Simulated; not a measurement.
# ZnSe: the cost of one run

Method: DFT PBE, scalar-relativistic, plane waves, PAW.

2 further runs of the same task are left out: 2 set aside as unsound or not needed.

### 1 The starting structure

It takes space group F-43m (No. 216, cubic). Conventional cell: a = 5.732 Å, b = 5.732 Å, c = 5.732 Å, α = 90.00°, β = 90.00°, γ = 90.00°. Zn (site symmetry -43m) is surrounded by 4 Se at 2.48 Å. Se (site symmetry -43m) is surrounded by 4 Zn at 2.48 Å.

Coordinates:

```cif
data_structure
_symmetry_space_group_name_H-M 'F-43m'
_symmetry_Int_Tables_number 216
_cell_length_a 5.7317
_cell_length_b 5.7317
_cell_length_c 5.7317
_cell_angle_alpha 90.000
_cell_angle_beta 90.000
_cell_angle_gamma 90.000
_cell_volume 188.30
loop_
_atom_site_label
_atom_site_type_symbol
_atom_site_symmetry_multiplicity
_atom_site_Wyckoff_symbol
_atom_site_fract_x
_atom_site_fract_y
_atom_site_fract_z
_atom_site_occupancy
Zn1 Zn 4 a 0.00000 0.00000 0.00000 1
Se1 Se 4 c 0.25000 0.25000 0.25000 1
```

This cell was relaxed beforehand with the same method: volume 23.54 Å³/atom, gap on the mesh 1.15 eV.

### 2 The grid

The energy is mapped over two homogeneous strains; x, y and z are the crystal's own axes (z along the conventional c), which in the input's Cartesian frame point along (1.00, 0.00, 0.00), (0.00, 0.00, -1.00), (0.00, 1.00, 0.00).

First coordinate, strain +e along x and -e along y: 7 values from −4.00 %. Second coordinate, strain +e along z and -e/2 along x and y: 7 values from −11.0 %.

Nothing else is relaxed (symmetry fixes all fractional coordinates). Energies count from the relaxed crystal. Points are written as (first, second).

### 3 Grid point (−2.67 %, 3.7 %)

input.yaml reads:

```yaml
crystal:
  lattice:
    - [0.0, 2.9710091842, 2.8897628156]
    - [2.7367273275, 0.0, 2.8897628156]
    - [2.7367273275, 2.9710091842, 0.0]
  atoms:
    - { symbol: Zn, position: [0.0, 0.0, 0.0] }
    - { symbol: Se, position: [0.75, 0.75, 0.75] }
basis:
  ecutwfc: 520.0
kpoints:
  mp_grid: { grid: [8, 8, 8] }
hamiltonian:
  xc: pbe
  pseudopotentials: { kind: paw, paw: { folder: soft_1 } }
scf:
  occupations: { method: gaussian, width: 0.05 }
output:
  forces: true
  stress: true
  eigenvalues: true
```

Run with:

```
$ dft run input.yaml --threads 1 --pin off --max-ram 2048MiB --backend cpu --events-out ev --progress --plain --runs-dir out
```

**Question.** How long does this run take on 1 thread of Arm Neoverse N1, shared host, and how much memory does it need?

About 25 s, with a peak of 0.4 GiB.
